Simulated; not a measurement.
**Calculated Zn-67 NMR of the central transition for LiNbZnO₄**

Cell: a computed structure from the Materials Project (it need not be an observed phase), atoms as given.

Space group P4_322 (No. 95); a = 6.1719, c = 8.5054 Å.

```csv
site,Wyckoff,site symmetry,x,y,z
Li,4a,.2.,0.2194,0.0000,0.2500
Nb,4b,.2.,0.7868,0.5000,0.7500
Zn,4c,..2,0.2591,0.2591,0.6250
O13,8d,1,0.2658,0.5174,0.4835
O18,8d,1,0.0166,0.7367,0.2468
```

One atom of each set is listed.

Method: Kohn–Sham DFT, r2SCAN, plane waves and PAW, scalar-relativistic, 500 eV cutoff, Γ-centred 4×4×3 k-points, Fermi–Dirac smearing 0.02 eV.

Zn-67 has I = 5/2 and Q = 122.0 mb (Pyykkö 2018); at 23.5 T its Larmor frequency is ν₀ = 62.7 MHz. Only the quadrupole interaction is simulated: positions count from each site's isotropic chemical shift, and J coupling is left out, as are shift anisotropy and dipolar coupling, which fast spinning averages.

**Question.** What does the Zn-67 spectrum (fast magic-angle spinning) show for each site?

**Answer.** 

```json
{"site": "Zn", "first shell": "4 O at 1.99–2.00 Å", "C_Q (MHz)": "2.20", "η": "0.31", "P_Q (MHz)": "2.24", "δ_QIS (ppm)": "-7.64", "breadth (kHz)": "1.10"}
```

δ_QIS = −(ν_Q²/30ν₀²)[I(I+1) − 3/4](1 + η²/3) × 10⁶ ppm with ν_Q = 3|C_Q|/[2I(2I−1)]; it falls as 1/B₀² in ppm, and the breadth as 1/B₀ in kHz.

At this cell the r2SCAN pressure is -8 GPa, so with r2SCAN the cell would shrink if it were relaxed. The entry's cell may itself be off. The largest force is 0.8 eV/Å, so the atoms aren't at the calculated equilibrium and relaxing them would move these values. With these PAW files V_zz is typically within 2 to 3 % of all-electron values, but misses above 10 % occur on Zn.

Hardware: 1 thread of Intel Xeon 6975P-C (Granite Rapids) (x86_64; 16 cores open to the job, memory cap 2.5 GiB, no GPU), a shared host with a load of 0.5 a core. Wall time 66 s, CPU time 66 s, peak memory 1.4 GiB.
